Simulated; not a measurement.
**TaCu3Te4: opening a crack plane**

TaCu3Te4, P-43m, a = 5.857 Å. The structure is a Materials Project entry; whether it is the stable form wasn't checked. The program: PBEsol, PAW, 420 eV, Γ-centred 5×5×3 mesh on 16 atoms, Gaussian smearing 0.05 eV; no spin polarisation. One cut on (100) per cell of 16 atoms is opened rigidly by x, between planes of Cu+Ta and Te that stand 1.53 Å apart; y is the energy per area (34.310 Å², 1 eV/Å² = 16.02 J/m²).

| x (Å) | y (J/m²) |
| --- | --- |
| 0.00 | 0.000 |
| 0.50 | 0.734 |
| 1.00 | 2.095 |
| 2.00 | ? |
| 3.00 | 4.440 |
| 6.00 | 4.633 |

Fit the universal binding curve y = W[1 − (1 + x/l) e^(−x/l)] to the other rows, give the peak stress, and predict the missing value.

Least squares gives W = 4.68 J/m² and l = 0.665 Å. The stress dy/dx peaks at x = l with W/(e l) = 25.9 GPa, for rigid faces. At x = 2.00: x/l = 3.008, y = 3.753 J/m². The run gave 3.837 J/m², so the fit is 0.084 J/m² too low, within twice the rms miss on the fitted rows (0.051 J/m²).

Spin–orbit coupling is left out, which can shift energies with elements as heavy as these.

Cost: 6 runs of about 21 core-minutes in all, on Arm Neoverse V2 (shared hosts).